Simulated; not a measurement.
**NMR crystallography of KAs4ClO6: given against relaxed positions**

Start: a COD entry, atoms as given.

```cif
data_KAs4ClO6
_symmetry_space_group_name_H-M 'P6/mmm'
_symmetry_Int_Tables_number 191
_cell_length_a 5.2255
_cell_length_b 5.2255
_cell_length_c 8.8479
_cell_angle_alpha 90.000
_cell_angle_beta 90.000
_cell_angle_gamma 120.000
loop_
_atom_site_label
_atom_site_type_symbol
_atom_site_symmetry_multiplicity
_atom_site_Wyckoff_symbol
_atom_site_fract_x
_atom_site_fract_y
_atom_site_fract_z
K K 1 a 0.0000 0.0000 0.0000
As As 4 h 0.3333 0.6667 0.2953
Cl Cl 1 b 0.0000 0.0000 0.5000
O O 6 i 0.5000 0.5000 0.1861
```

One atom of each set is listed.

Computed with an electronic-structure code: DFT, PBE, plane waves and PAW, scalar-relativistic, 420 eV cutoff, Γ-centred 5×5×3 k-points, Fermi–Dirac smearing 0.02 eV.

The largest force at the start is 1.3 eV/Å. Relaxing the ions at fixed cell moves them by 0.021 Å at most (atom 10, O) and 0.018 Å rms.

```json
{"site": "K", "moved (Å)": "0.000", "first shell before": "12 O at 3.09 Å", "first shell after": "12 O at 3.08 Å", "V_zz before (10²¹ V/m²)": "1.10", "η before": "0.00"}
{"site": "As", "moved (Å)": "0.020", "first shell before": "3 O at 1.79 Å", "first shell after": "3 O at 1.81 Å", "V_zz before (10²¹ V/m²)": "-24.3", "η before": "0.00"}
{"site": "Cl", "moved (Å)": "0.000", "first shell before": "12 As at 3.52 Å", "first shell after": "12 As at 3.51 Å", "V_zz before (10²¹ V/m²)": "-0.081", "η before": "0.00"}
{"site": "O", "moved (Å)": "0.021", "first shell before": "2 As at 1.79 Å, angle 115°", "first shell after": "2 As at 1.81 Å, angle 113°", "V_zz before (10²¹ V/m²)": "9.78", "η before": "0.81"}
```

Q: What are V_zz and η after the relaxation?

A: 

```csv
site,V_zz after,η after,change of V_zz
K,1.18,0.00,+0.08
As,-23.9,0.00,+0.40
Cl,-0.61,0.00,-0.53
O,-9.41,0.97,–
```

The largest change of V_zz along a kept axis is on Cl, from -0.081 to -0.61. The whole tensor moves most on O, by 1.10 along its most changed direction. In per cent, |V_zz| changes by +8 on K, -2 on As (all sites that start above 0.5, bar those whose gradient vanishes or changes sign or whose main axis turns by over 40°). On O the largest principal value lies along another axis in the second run, so the two V_zz can't be compared directly.

Of two timed runs behind this (inputs of 12 atoms), the shorter took 8 s of wall time and the longer 21 s, on one thread of Intel Xeon 6975P-C (Granite Rapids). Launch command: `dft run input.yaml --threads 1 --pin off --max-ram 2560MiB --backend cpu --events-out ev --progress --plain --runs-dir out`. The hosts were shared, so the times are rough. The program was a development build.
